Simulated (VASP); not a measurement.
A run of VASP 6.6.1 is set up as follows.

INCAR

```
SYSTEM = TlCl
PREC = Accurate
ENCUT = 520
EDIFF = 1E-6
ISMEAR = 0
SIGMA = 0.05
LREAL = .False.
LASPH = .True.
NELM = 80
ALGO = Fast
ISIF = 2
LWAVE = .False.
LCHARG = .False.
GGA = PE
IVDW = 12
NBANDS = 17
```

Contents of KPOINTS:

```
Automatic mesh
0
Gamma
  8 8 8
  0 0 0
```

The input POSCAR:

```
TlCl
1.0
    4.0069108048      0.0000000000      0.0000000000
    0.0000000000      4.0069108048      0.0000000000
    0.0000000000      0.0000000000      4.1046794285
Tl Cl
1 1
Direct
    0.0000000000      0.0000000000      0.0000000000
    0.5000000000      0.5000000000      0.5000000000
```

Potentials or basis: VASP PAW PBE potentials, release 64 (Tl_d, Cl).

Launch:

```sh
$ cat potpaw_PBE.64/Tl_d/POTCAR potpaw_PBE.64/Cl/POTCAR > POTCAR
$ mpirun -np 1 vasp_std > vasp.out
```

(1) What does it give for the band gap on the k mesh?

(2) What does it give for the pressure?

(3) Estimate the dispersion energy per atom.

## Answers

(1) 2.34 eV, indirect (least direct gap 2.38 eV).

(2) 1.0 GPa.

(3) -0.273 eV.

Caveat: spin-orbit coupling is left out, which as a rule narrows the gap of such compounds by several tenths of an eV.

Run time: the PBE+D3(BJ) single point behind this (2 atoms in its input) took 40 s of wall time on one MPI rank of Intel Xeon Platinum 8488C (Sapphire Rapids). The host was shared with other jobs.
